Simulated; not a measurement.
Runs of the program on SrGaSnH. The structure is trigonal, space group P3m1 (No. 156). The conventional cell has a = 4.483 Å, b = 4.483 Å, c = 5.191 Å, α = 90.00°, β = 90.00°, γ = 120.00°. Sn (site symmetry 3m) has 3 Ga at 2.70 Å as nearest neighbours. Around Sr (site symmetry 3m) lie 3 H at 2.61 Å. Ga (site symmetry 3m) is surrounded by 1 H at 1.74 Å. H (site symmetry 3m) has 1 Ga at 1.74 Å as nearest neighbours.

| level | gap on the mesh (eV) | pressure (GPa) | relaxed volume (Å³/atom) | largest force (eV/Å) |
| --- | --- | --- | --- | --- |
| PBE+D3(BJ) | 0.57 | 0.0 | (b) | 0.01 |
| PBE+D3(BJ)-ATM | 0.57 | 0.0 | 21.58 | 0.01 |
| PBE+D4 | 0.57 | 0.0 | (a) | 0.01 |
| PBE | 0.52 | 0.0 | 22.54 | - |

Alike in all rows: task relaxation of cell and atoms; potentials or basis built-in PAW; no spin polarisation; cell relaxed; k mesh 7 × 7 × 5; cutoff (eV) 420; smearing fermi-dirac 0.05 eV.

Q: Estimate the missing entries.

A: (a) 21.56; (b) 21.47.

Caveats: odd divisions of the mesh miss points on the zone boundary, where band edges often lie, so the gap on the mesh can be too wide; the plane-wave basis is chosen anew once the cell has moved, so the energies of steps on either side of that aren't comparable; spin-orbit coupling is left out, which moves the levels of the heavy elements.

A k mesh can miss the band edges, and the runs leave out spin-orbit coupling on Ga, Sn, Sr.

Timing: 4 timed runs behind this (inputs of 4 atoms) took 20 to 33 s of wall time each, on 2 threads of Arm Neoverse V2. Of these: PBE cell relaxation, 20 s; PBE+D3(BJ) cell relaxation, 31 s; PBE+D4 cell relaxation, 33 s. The times give a sense of scale, and aren't a controlled comparison. The hosts were shared, so the times are rough. The program was a development build.
